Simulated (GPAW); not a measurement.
# TiP (P6_3/mmc) in GPAW: a series of runs, part 3 of 3

GPAW 26.7.0. Earlier steps stand in the parts before.

## 6. Relaxation of cell and atoms, PBEsol+D4

run.py

```python
from ase import Atoms
from ase.calculators.mixing import SumCalculator
from ase.filters import FrechetCellFilter
from ase.io import write
from ase.optimize import BFGS
from dftd4.ase import DFTD4
from gpaw import GPAW, PW, setup_paths

setup_paths.insert(0, '.')

atoms = Atoms(['Ti', 'Ti', 'P', 'P'],
              cell=[[4.2339101657, 0.0, 0.0],
                    [-2.1169550828, 3.6666737608, 0.0],
                    [0.0, 0.0, 4.870924]],
              scaled_positions=[[0.3333333333, 0.6666666667, 0.25],
                                [0.6666666667, 0.3333333333, 0.75],
                                [0.6666666667, 0.3333333333, 0.25],
                                [0.3333333333, 0.6666666667, 0.75]],
              pbc=True)

calc = GPAW(mode=PW(600),
            xc='PBEsol',
            kpts={'size': (5, 5, 4), 'gamma': True},
            occupations={'name': 'fermi-dirac', 'width': 0.05},
            nbands=33,
            convergence={'density': 1e-05, 'forces': 0.0001},
            maxiter=150,
            txt='gpaw.txt')
atoms.calc = SumCalculator([calc, DFTD4(method='pbesol')])
opt = BFGS(FrechetCellFilter(atoms), trajectory='relax.traj', logfile='-')
done = opt.run(fmax=0.02, steps=60)
calc.write('gs.gpw')
write('result.traj', atoms)
print('Converged:', done)
print('Cell:', atoms.cell.cellpar().round(4))
print('Volume:', round(atoms.get_volume(), 4))
print(atoms.get_scaled_positions().round(5))
```

Potentials or basis: PAW data sets generated in the run's folder for this functional, pw.

The run is started by

```bash
$ gpaw-setup -f PBEsol P Ti
$ OMP_NUM_THREADS=1 python run.py
```

gpaw.txt:

```text
__  _  _
 | _ |_)|_||  |
 |__||  | ||/\| - 26.7.0

Input parameters:
  mode=PW(ecut=600.0),
  convergence={'density': 1e-05, 'forces': 0.0001},
  kpts=MonkhorstPack(size=(5, 5, 4), gamma=True),
  maxiter=150,
  nbands=33,
  occupations=Occupations(name='fermi-dirac', width=0.05),
  xc=XC(name='PBEsol')

Diagonalizing LCAO Hamiltonian
Converting LCAO to pw mode

        P   Ti

        Ti  P

Atoms  # Å, Bohr magnetons
|   | symbol |         x |        y |        z |    initial magnetic moments |
|---|--------|-----------|----------|----------|-----------------------------|
| 0 |     Ti | -0.000000 | 2.444449 | 1.217731 | ( 0.0000,  0.0000,  0.0000) |
| 1 |     Ti |  2.116955 | 1.222225 | 3.653193 | ( 0.0000,  0.0000,  0.0000) |
| 2 |      P |  2.116955 | 1.222225 | 1.217731 | ( 0.0000,  0.0000,  0.0000) |
| 3 |      P | -0.000000 | 2.444449 | 3.653193 | ( 0.0000,  0.0000,  0.0000) |

Unit cell  # Å
| periodic |         x |        y |        z |  lengths |     angles |
|----------|-----------|----------|----------|----------|------------|
|      yes |  4.233910 | 0.000000 | 0.000000 | 4.233910 |  90.000000 |
|      yes | -2.116955 | 3.666674 | 0.000000 | 4.233910 |  90.000000 |
|      yes |  0.000000 | 0.000000 | 4.870924 | 4.870924 | 120.000000 |

Number of symmetries: 12
Symmetry operations  # r_c * U_cc + t_c -> r_c
|    | kind |            matrix            |
|----|------|------------------------------|
|  0 |  σ   |  1, 1, 0,  0,-1, 0,  0, 0, 1 |
|  1 |  S6  |  1, 1, 0, -1, 0, 0,  0, 0,-1 |
|  2 |  E   |  1, 0, 0,  0, 1, 0,  0, 0, 1 |
|  3 |  C2  |  1, 0, 0, -1,-1, 0,  0, 0,-1 |
|  4 |  C2  |  0, 1, 0,  1, 0, 0,  0, 0,-1 |
|  5 |  C3  |  0, 1, 0, -1,-1, 0,  0, 0, 1 |
|  6 |  S6  |  0,-1, 0,  1, 1, 0,  0, 0,-1 |
|  7 |  σ   |  0,-1, 0, -1, 0, 0,  0, 0, 1 |
|  8 |  σ   | -1, 0, 0,  1, 1, 0,  0, 0, 1 |
|  9 |  i   | -1, 0, 0,  0,-1, 0,  0, 0,-1 |
| 10 |  C3  | -1,-1, 0,  1, 0, 0,  0, 0, 1 |
| 11 |  C2  | -1,-1, 0,  0, 1, 0,  0, 0,-1 |

BZ-sampling:
  Number of BZ points: 100
  Number of IBZ points: 17

  Monkhorst-Pack size: [5, 5, 4]
  Monkhorst-Pack shift: [0.0, 0.0, 0.125]

K-points  # in reciprocal-cell coordinates
|     |                                coordinates |     weight |
|-----|--------------------------------------------|------------|
|   0 | (  0.00000000,   0.00000000,   0.00000000) | 0.01000000 |
|   1 | (  0.00000000,   0.00000000,   0.25000000) | 0.02000000 |
|   2 | (  0.00000000,   0.00000000,   0.50000000) | 0.01000000 |
|   3 | (  0.20000000,   0.00000000,  -0.25000000) | 0.06000000 |
|   4 | (  0.20000000,   0.00000000,   0.00000000) | 0.06000000 |
|   5 | (  0.20000000,   0.00000000,   0.25000000) | 0.06000000 |
|   6 | (  0.20000000,   0.00000000,   0.50000000) | 0.06000000 |
|   7 | (  0.40000000,  -0.20000000,   0.00000000) | 0.06000000 |
|   8 | (  0.40000000,  -0.20000000,   0.25000000) | 0.12000000 |
|   9 | (  0.40000000,  -0.20000000,   0.50000000) | 0.06000000 |
| ... |                                            |            |
|  16 | (  0.40000000,   0.40000000,   0.50000000) | 0.06000000 |

Plane wave coefficients: 2545
Cutoff: 600.0 eV

Spin-components: 1 (collinear spins)
Bands:           33
Projectors:      22
Spin-degeneracy: 2
Datatype:        complex128

Parallelization:
  kpt:    1
  domain: 1
  band:   1

Density:
  Valence electrons: 34.0
  Components: 1
  Grid points: [24 24 28]
  Charge: 0.0  # |e|

Potential:
  Grid points: [24 24 28]

species:
  Ti:
    name:    Titanium
    Z:       22.0
    valence: 12
    core:    10
    charge:  0.0  # [|e|]
    compensation charges:
      type: gauss
      rc: 0.38  # [Å]
      lmax: 2
    cutoffs:
      filter: 2.23  # [Å]
      core: 1.02  # [Å]
    projectors
[... 837 lines left out ...]
Eigenvalues  # (at kpt = [0.000, 0.000, 0.000])
| band index |      eig [eV] | occ [0-2] |
|------------|---------------|-----------|
|          0 |       -49.527 |     2.000 |
|        ... |               |           |
|         10 |         3.140 |     2.000 |
|         11 |         3.809 |     2.000 |
|         12 |         3.809 |     2.000 |
|         13 |         4.410 |     2.000 |
|         14 |         4.410 |     2.000 |
|         15 |         6.719 |     2.000 |
[... 8 lines left out ...]
|         24 |        11.662 |     0.000 |
|         25 |        12.049 |     0.000 |
|        ... |               |           |
|         32 |        17.813 |     0.000 |

No gap
No difference between direct/indirect transitions

Stress tensor  # eV/Ang^3
|         x |         y |         z |
|-----------|-----------|-----------|
| -0.007632 | -0.000000 |  0.000000 |
| -0.000000 | -0.007632 |  0.000000 |
|  0.000000 |  0.000000 | -0.012390 |

Forces  # eV/Ang
|        x |        y |        z |
|----------|----------|----------|
|  0.00000 | -0.00000 |  0.00003 |  # Ti   0
| -0.00000 |  0.00000 | -0.00003 |  # Ti   1
|  0.00000 |  0.00000 |  0.00003 |  # P    2
| -0.00000 | -0.00000 | -0.00003 |  # P    3

Interpolating wave functions to new cell

        P   Ti

        Ti  P

Atoms  # Å, Bohr magnetons
|   | symbol |         x |        y |        z |    initial magnetic moments |
|---|--------|-----------|----------|----------|-----------------------------|
| 0 |     Ti | -0.000000 | 2.407917 | 1.200942 | ( 0.0000,  0.0000,  0.0000) |
| 1 |     Ti |  2.085317 | 1.203958 | 3.602826 | ( 0.0000,  0.0000,  0.0000) |
| 2 |      P |  2.085317 | 1.203958 | 1.200942 | ( 0.0000,  0.0000,  0.0000) |
| 3 |      P | -0.000000 | 2.407917 | 3.602826 | ( 0.0000,  0.0000,  0.0000) |

Unit cell  # Å
| periodic |         x |         y |        z |  lengths |     angles |
|----------|-----------|-----------|----------|----------|------------|
|      yes |  4.170634 | -0.000000 | 0.000000 | 4.170634 |  90.000000 |
|      yes | -2.085317 |  3.611875 | 0.000000 | 4.170634 |  90.000000 |
|      yes | -0.000000 |  0.000000 | 4.803768 | 4.803768 | 120.000000 |

Number of symmetries: 12
Symmetry operations  # r_c * U_cc + t_c -> r_c
|    | kind |            matrix            |
|----|------|------------------------------|
|  0 |  σ   |  1, 1, 0,  0,-1, 0,  0, 0, 1 |
|  1 |  S6  |  1, 1, 0, -1, 0, 0,  0, 0,-1 |
|  2 |  E   |  1, 0, 0,  0, 1, 0,  0, 0, 1 |
|  3 |  C2  |  1, 0, 0, -1,-1, 0,  0, 0,-1 |
|  4 |  C2  |  0, 1, 0,  1, 0, 0,  0, 0,-1 |
|  5 |  C3  |  0, 1, 0, -1,-1, 0,  0, 0, 1 |
|  6 |  S6  |  0,-1, 0,  1, 1, 0,  0, 0,-1 |
|  7 |  σ   |  0,-1, 0, -1, 0, 0,  0, 0, 1 |
|  8 |  σ   | -1, 0, 0,  1, 1, 0,  0, 0, 1 |
|  9 |  i   | -1, 0, 0,  0,-1, 0,  0, 0,-1 |
| 10 |  C3  | -1,-1, 0,  1, 0, 0,  0, 0, 1 |
| 11 |  C2  | -1,-1, 0,  0, 1, 0,  0, 0,-1 |

BZ-sampling:
  Number of BZ points: 100
  Number of IBZ points: 17

  Monkhorst-Pack size: [5, 5, 4]
  Monkhorst-Pack shift: [0.0, 0.0, 0.125]

K-points  # in reciprocal-cell coordinates
|     |                                coordinates |     weight |
|-----|--------------------------------------------|------------|
|   0 | (  0.00000000,   0.00000000,   0.00000000) | 0.01000000 |
|   1 | (  0.00000000,   0.00000000,   0.25000000) | 0.02000000 |
|   2 | (  0.00000000,   0.00000000,   0.50000000) | 0.01000000 |
|   3 | (  0.20000000,   0.00000000,  -0.25000000) | 0.06000000 |
|   4 | (  0.20000000,   0.00000000,   0.00000000) | 0.06000000 |
|   5 | (  0.20000000,   0.00000000,   0.25000000) | 0.06000000 |
|   6 | (  0.20000000,   0.00000000,   0.50000000) | 0.06000000 |
|   7 | (  0.40000000,  -0.20000000,   0.00000000) | 0.06000000 |
|   8 | (  0.40000000,  -0.20000000,   0.25000000) | 0.12000000 |
|   9 | (  0.40000000,  -0.20000000,   0.50000000) | 0.06000000 |
| ... |                                            |            |
|  16 | (  0.40000000,   0.40000000,   0.50000000) | 0.06000000 |

Plane wave coefficients: 2431
Cutoff: 600.0 eV

Spin-components: 1 (collinear spins)
Bands:           33
Projectors:      22
Spin-degeneracy: 2
Datatype:        complex128

Parallelization:
  kpt:    1
  domain: 1
  band:   1

Density:
  Valence electrons: 34.0
  Components: 1
  Grid points: [24 24 28]
  Charge: 0.0  # |e|

Potential:
  Grid points: [24 24 28]

species:
  Ti:
    name:    Titanium
    Z:       22.0
    valence: 12
    core:    10
    charge:  0.0  # [|e|]
    compensation charges:
      type: gauss
      rc: 0.38  # [Å]
      lmax: 2
    cutoffs:
      filter: 2.23  # [Å]
      core: 1.02  # [Å]
    projectors
[... 330 lines left out ...]
Energy contributions:
  Kinetic:          34.113355
  Coulomb:         -32.182360
  Zero:             -0.072757
  External:          0.000000
  Xc:              -31.290068
  Entropy:          -0.051262
  Spinorbit:         0.000000
  ----------------------------
  Free energy:     -29.483093
  Extrapolated:    -29.457462

dipole moment: (0.000002, 0.000003, 0.000004)  # |e|*Ang

Fermi level: 7.351
Eigenvalues  # (at kpt = [0.000, 0.000, 0.000])
| band index |      eig [eV] | occ [0-2] |
|------------|---------------|-----------|
|          0 |       -49.535 |     2.000 |
|        ... |               |           |
|         10 |         3.125 |     2.000 |
|         11 |         3.806 |     2.000 |
|         12 |         3.806 |     2.000 |
|         13 |         4.403 |     2.000 |
|         14 |         4.403 |     2.000 |
|         15 |         6.719 |     2.000 |
[... 8 lines left out ...]
|         24 |        11.647 |     0.000 |
|         25 |        12.038 |     0.000 |
|        ... |               |           |
|         32 |        17.800 |     0.000 |

No gap
No difference between direct/indirect transitions

Stress tensor  # eV/Ang^3
|         x |         y |         z |
|-----------|-----------|-----------|
| -0.008256 | -0.000000 | -0.000000 |
| -0.000000 | -0.008256 |  0.000000 |
| -0.000000 |  0.000000 | -0.009248 |

Forces  # eV/Ang
|        x |        y |        z |
|----------|----------|----------|
|  0.00000 | -0.00000 | -0.00001 |  # Ti   0
| -0.00000 |  0.00000 |  0.00001 |  # Ti   1
|  0.00000 | -0.00000 | -0.00002 |  # P    2
| -0.00000 | -0.00000 |  0.00002 |  # P    3

# Writing to gs.gpw (mode='')
```

Run time: 2.4 min. Hardware: 1 thread of Arm Neoverse V1, shared host; peak memory 0.26 GiB.

Results:

```
Free energy                            : -30.1894 eV
Relaxed volume                         : 18.09 Å³/atom
Relaxed cell                           : a = 4.169 Å, b = 4.169 Å, c = 4.809 Å, α = 90.00°, β = 90.00°, γ = 120.00°
Space group after relaxing (to 0.05 Å) : P6_3/mmc (No. 194)
Energy gained by relaxing              : 11.0 meV/atom
Ionic steps                            : 6
Pressure after relaxing                : -0.1 GPa
Band gap on the k mesh                 : none (metal or under the smearing width)
Dispersion energy per atom             : -0.177 eV
```

Step by step:
| step | energy change (eV) | largest force (eV/Å) | pressure (GPa) | volume (Å³) |
| --- | --- | --- | --- | --- |
| 1 | 0.0000 | 0.0000 | -4.74 | 75.62 |
| 2 | -0.0114 | 0.0000 | -4.15 | 75.17 |
| 3 | -0.0429 | 0.0000 | 0.20 | 72.20 |
| 4 | -0.0433 | 0.0000 | 0.00 | 72.33 |
| 5 | -0.0435 | 0.0000 | -0.07 | 72.36 |
| 6 | -0.0439 | 0.0000 | -0.10 | 72.37 |

Final structure:
```
Ti P
1.0
     4.16867    0.00000    0.00000
    -2.08433    3.61017    0.00000
     0.00000    0.00000    4.80869
Ti P
2 2
Cartesian
  0.0000 2.4068 1.2022
  2.0843 1.2034 3.6065
  2.0843 1.2034 1.2022
  0.0000 2.4068 3.6065
```

Caveat: the real-space grid changes only in steps as the cell moves; pairwise dispersion overbinds metals, which lowers pressure and volume.

## 7. Overview

```tsv
level	gap on the mesh (eV)	pressure (GPa)	relaxed volume (Å³/atom)
PBEsol	none	-0.1	18.32
PBEsol+D3	none	-0.1	17.93
PBEsol+D3(BJ)	none	-0.1	17.71
PBEsol+D3(BJ)+ATM	none	-0.1	17.81
PBEsol+D4	none	-0.1	18.09
```

Alike in all rows: task relaxation of cell and atoms; potentials or basis PAW data sets generated in the run's folder for this functional, pw; no spin polarisation; cell relaxed; k mesh 5 × 5 × 4; cutoff (eV) 600; smearing fermi-dirac 0.05 eV.

Caveats: the real-space grid changes only in steps as the cell moves; pairwise dispersion overbinds metals, which lowers pressure and volume (some runs).

Absolute energies hang on the potentials; compare differences alone.
